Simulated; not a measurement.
YSi under changes of volume

One of the cells (21.708 Å³/atom); the others are scaled copies at fixed shape and fractional positions:

```
Y Si
1.0
     2.14330   -5.28377    0.00000
     2.14330    5.28377    0.00000
     0.00000    0.00000    3.83365
Y Si
2 2
Direct
  0.85937 0.14063 0.25000
  0.14063 0.85937 0.75000
  0.57552 0.42448 0.25000
  0.42448 0.57552 0.75000
```

The cell is a database's computed one.

| Item | Value |
| --- | --- |
| Program | unnamed code |
| Functional | PBE |
| Potentials or basis | built-in PAW |
| Cutoff | 420 eV (not typed: the program's choice for these potentials) |
| k mesh | 7 × 7 × 7 |
| Occupations | fermi-dirac, width 0.05 eV |
| Spin | no spin polarisation |

```csv
volume (Å³/atom),energy over the lowest point (meV/atom),pressure (GPa),largest force (eV/Å)
20.405,?,?,?
20.839,10.43,4.0,0.072
21.273,2.51,1.9,0.059
21.708,0.00,0.0,0.047
22.142,2.38,-1.7,0.056
22.576,9.18,-3.3,0.080
23.010,19.95,-4.7,0.103
```

**Question.** What does the run at 20.405 Å³/atom give?

**Answer.** Energy over the lowest point 24.35 meV/atom; pressure 6.3 GPa; largest force 0.089 eV/Å.

Worked out: A Birch-Murnaghan fit of order 3 (a polynomial in V^(-2/3)) to the other rows has its minimum at 21.71 Å³/atom with B0 = V·E''(V) = 90 GPa and B' = 4.1 at fixed shape and positions, which overstates the stiffness. It gives 24.35 meV/atom at 20.405 Å³/atom, against the run's 24.35, and -dE/dV = 6.3 GPa, against 6.3.

Energies are extrapolated to zero smearing.

Timing: 7 timed runs behind this (PBE single point; inputs of 4 atoms) took 6.6 to 9.7 s of wall time each (median 8 s), on 2 threads of Intel Xeon at 2.5 GHz (Skylake/Cascade Lake). Launch command: `dft run input.yaml --threads 2 --pin off --max-ram 5120MiB --backend cpu --events-out ev --progress --plain --runs-dir out`. The hosts were shared, and the program was a development build.
